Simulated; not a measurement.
Superlattices of relaxed bulk Ba (Im-3m, 57.70 Å³/atom, gap on the mesh 0.00 eV) and Sr in the same structure; m/n counts planes of the exchanged element, first for Ba. Cell and atoms are relaxed, and the formation energy counts from both relaxed end members.

Method: DFT PBEsol, scalar-relativistic, plane waves, PAW.

Cutoff 420 eV, Gaussian smearing of 0.10 eV, energies at zero smearing, symmetry of each start kept, no spin polarisation.

| start | atoms | k mesh | formation energy (meV/atom) | volume (Å³/atom) |
| --- | --- | --- | --- | --- |
| 4/2 along [001] | 6 | 8×8×4 | 1.2 | 55.80 |
| 3/3 along [001] | 6 | 8×8×4 | 0.2 | 54.65 |
| 4/5 along [111] | 9 | 6×6×4 | -1.4 | 54.04 |
| 3/1 along [001] | 4 | 8×8×4 | 0.2 | 56.42 |

Zero in every row: gap on the mesh (eV).

Spin-orbit coupling is left out, which matters for the bands of heavy elements.

Small energy differences in metals hang on the k mesh (about 10 mJ/m² or 1 to 2 meV/atom on the mesh of the relaxation).

Cost: 4 runs of about 10 core-minutes in all, on Intel Xeon Platinum 8488C (Sapphire Rapids) (shared hosts).